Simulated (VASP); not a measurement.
The system is RbCl.

```
Rb Cl
1.0
     3.93597    0.00000    0.00000
     0.00000    3.93597    0.00000
     0.00000    0.00000    3.93597
Rb Cl
1 1
Direct
  0.00000 0.00000 0.00000
  0.50000 0.50000 0.50000
```

Measurements of this composition are mostly on another form, of space group No. 225.

| Quantity | Value |
| --- | --- |
| Program | VASP 6.6.1 |
| Task | relaxation of cell and atoms |
| Functional | PBEsol |
| Potentials or basis | VASP PAW PBE potentials, release 64 (Rb_sv, Cl) |
| Cutoff | 600 eV |
| k mesh | 6 × 6 × 6 |
| Occupations | gaussian, width 0.02 eV |
| Spin | no spin polarisation |

At the start: pressure -0.6 GPa; volume 30.49 Å³/atom.

**Question.** Where does the relaxation end?

**Answer.** Over 4 steps the energy falls by 2.1 meV/atom and the volume is 29.45 Å³/atom (-3.4 %); space group Pm-3m (No. 221, to 0.05 Å).

Step by step:
| step | energy change (eV) | largest force (eV/Å) | pressure (GPa) | volume (Å³) |
| --- | --- | --- | --- | --- |
| 1 | 0.0000 | 0.0000 | -0.62 | 60.98 |
| 2 | -0.0031 | 0.0000 | -0.34 | 59.95 |
| 3 | -0.0042 | 0.0000 | -0.06 | 59.07 |
| 4 | -0.0042 | 0.0000 | 0.01 | 58.90 |

Final structure:
```cif
data_structure
_symmetry_space_group_name_H-M 'P 1'
_symmetry_Int_Tables_number 1
_cell_length_a 3.8908
_cell_length_b 3.8908
_cell_length_c 3.8908
_cell_angle_alpha 90.000
_cell_angle_beta 90.000
_cell_angle_gamma 90.000
_cell_volume 58.90
loop_
_atom_site_label
_atom_site_type_symbol
_atom_site_fract_x
_atom_site_fract_y
_atom_site_fract_z
_atom_site_occupancy
Rb1 Rb 0.00000 0.00000 0.00000 1
Cl1 Cl 0.50000 0.50000 0.50000 1
```

Caveat: the PAW data sets were made with another functional, which shifts forces and pressure a little.

Timing: the PBEsol cell relaxation behind this (2 atoms in its input) took 43 s (wall time) on one MPI rank of Intel Xeon Platinum 8259CL (Skylake/Cascade Lake). Launch command: `mpirun -np 1 vasp_std > vasp.out`. The host was shared with other jobs, which can slow a run.
